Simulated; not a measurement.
YbS:

```
CELL_PARAMETERS angstrom
0.00000 2.83850 2.83850
2.83850 0.00000 2.83850
2.83850 2.83850 0.00000
ATOMIC_POSITIONS crystal
Yb 0.50000 0.50000 0.50000
S 0.00000 0.00000 0.00000
```

| Property | Result |
| --- | --- |
| Program | unnamed code |
| Task | relaxation of cell and atoms |
| Functional | PBE |
| Potentials or basis | built-in PAW |
| Cutoff | 420 eV (not typed: the program's choice for these potentials) |
| k mesh | 8 × 8 × 8 |
| Occupations | fermi-dirac, width 0.05 eV |
| Spin | collinear spin, ferromagnetic start |
| Starting moments | [1.0, 0.0] μB |

At the start: volume 22.87 Å³/atom.

Question: How do energy, volume and symmetry change on relaxing?

Answer: It ends after 5 steps and the volume is 21.75 Å³/atom (-4.9 %); space group Fm-3m (No. 225, to 0.05 Å); moment 0.00 μB per cell.

Step by step:
| step | energy change (eV) | largest force (eV/Å) | volume (Å³) |
| --- | --- | --- | --- |
| 1 | 0.0000 | 0.0000 | 45.74 |
| 2 | -0.0163 | 0.0000 | 42.50 |
| 3 | -0.0206 | 0.0000 | 43.59 |
| 4 | -0.0207 | 0.0000 | 43.51 |
| 5 | -0.0202 | 0.0000 | 43.51 |

Final structure:
```
Yb S
1.0
     0.00000    2.79153    2.79153
     2.79153    0.00000    2.79153
     2.79153    2.79153    0.00000
Yb S
1 1
Direct
  0.50000 0.50000 0.50000
  0.00000 0.00000 0.00000
```

Caveat: the plane-wave basis is chosen anew once the cell has moved, so the energies of steps on either side of that aren't comparable; without U or exact exchange the f levels are misplaced, which can shift volumes; the starting moments weren't kept.

Cost: the PBE cell relaxation behind this (2 atoms in its input) took 9.1 s of wall time on 2 threads of Arm Neoverse V2, with a peak memory of 0.33 GiB. Launch command: `dft run input.yaml --threads 2 --pin off --max-ram 5632MiB --backend cpu --events-out ev --progress --plain --runs-dir out`. The host was shared, so the time is rough. The program was a development build.
